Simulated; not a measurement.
# TaF3: response to strain

Aim: deform TaF3 (equal xx and yy strain of -1 %) and compute stress, forces and field gradients with LAPW, PAW and all-electron datasets made for the crystal.

Program: an electronic-structure code. Level of theory: DFT LDA, scalar-relativistic. These are calculated values, not measurements.

## Step 1: Starting point

It takes space group Pm-3m (No. 221, cubic). The conventional cell has a = 3.901 Å, b = 3.901 Å, c = 3.901 Å, α = 90.00°, β = 90.00°, γ = 90.00°. Ta (site symmetry m-3m) is surrounded by 6 F at 1.95 Å. F (site symmetry 4/mmm) is surrounded by 2 Ta at 1.95 Å.

Coordinates:

```
CELL_PARAMETERS angstrom
3.90120 0.00000 0.00000
0.00000 3.90120 0.00000
0.00000 0.00000 3.90120
ATOMIC_POSITIONS crystal
Ta 0.00000 0.00000 0.00000
F 0.50000 0.00000 0.00000
F 0.00000 0.50000 0.00000
F 0.00000 0.00000 0.50000
```

Atoms are numbered in the order of the input: Ta1, F2, F3, F4.

## Step 2: The deformed structure

Space group Pm-3m before, P4/mmm after.

## Step 3: Full-potential LAPW

input.yaml

```yaml
crystal:
  lattice:
    - [3.862188, 0.0, 0.0]
    - [0.0, 3.862188, 0.0]
    - [0.0, 0.0, 3.9012]
  atoms:
    - { symbol: Ta, position: [0.0, 0.0, 0.0] }
    - { symbol: F, position: [0.5, 0.0, 0.0] }
    - { symbol: F, position: [0.0, 0.5, 0.0] }
    - { symbol: F, position: [0.0, 0.0, 0.5] }
kpoints:
  mp_grid: { grid: [7, 7, 7] }
  band_path:
    path:
      - [0.0, 0.0, 0.0]
      - [0.0, 0.5, 0.0]
      - [0.5, 0.5, 0.0]
      - [0.0, 0.0, 0.0]
      - [0.0, 0.0, 0.5]
      - [0.0, 0.5, 0.5]
      - [0.5, 0.5, 0.5]
      - [0.0, 0.0, 0.5]
      - [0.0, 0.5, 0.0]
    npoints: 5
scf:
  occupations: { method: fermi_dirac, width: 0.03 }
hamiltonian:
  xc: lda
  pseudopotentials: { kind: all_electron, lapw: { basis_error: 0.001 } }
output:
  forces: true
  stress: true
  eigenvalues: true
```

The run is started by

```sh
$ dft run input.yaml --threads 1 --pin off --max-ram 4096MiB --backend cpu --events-out ev --progress --plain --runs-dir out
```

## Step 4: PAW on the default files

input.yaml

```yaml
crystal:
  lattice:
    - [3.862188, 0.0, 0.0]
    - [0.0, 3.862188, 0.0]
    - [0.0, 0.0, 3.9012]
  atoms:
    - { symbol: Ta, position: [0.0, 0.0, 0.0] }
    - { symbol: F, position: [0.5, 0.0, 0.0] }
    - { symbol: F, position: [0.0, 0.5, 0.0] }
    - { symbol: F, position: [0.0, 0.0, 0.5] }
kpoints:
  mp_grid: { grid: [7, 7, 7] }
scf:
  occupations: { method: fermi_dirac, width: 0.03 }
hamiltonian:
  xc: lda
  pseudopotentials: { kind: paw }
output:
  forces: true
  stress: true
  eigenvalues: true
  efg: { contact_densities: true }
```

## Step 5: All-electron PAW on datasets made for the crystal

input.yaml: that of step 4 with these lines changed.

```diff
@@ -16,3 +16,3 @@
   xc: lda
-  pseudopotentials: { kind: paw }
+  pseudopotentials: { kind: all_electron, datasets: crystal }
 output:
```

(Steps that only read results are left out.)

Q: Predict the outcome of this session. Wanted: pressure; largest shear or deviatoric stress.

The runs gave:

| quantity | value |
| --- | --- |
| pressure | LAPW 19.54, PAW 19.61, crystal datasets 19.54 GPa |
| largest shear or deviatoric stress (LAPW) | 2.85 GPa |

The largest part of the stress beyond the pressure is 2.85 GPa in size, in the zz component; the atoms are carried along and not relaxed. No run of the undeformed cell stands beside it, so pressure and stress hold what the given cell had before the change, as far as its symmetry allows. PAW: stress within 0.08 GPa of LAPW. Crystal datasets: stress within 0.01 GPa of LAPW. Spin-orbit coupling is left out, though the cell holds Ta; in elements this heavy it can shift bands and gaps by tenths of an eV.

Timing: 3 timed runs behind this (inputs of 4 atoms) took 2.8 s to 1.7 min of wall time each, on one thread of Arm Neoverse V1 or Intel Xeon 6975P-C (Granite Rapids). The hosts were shared with other jobs. The program was a development build.
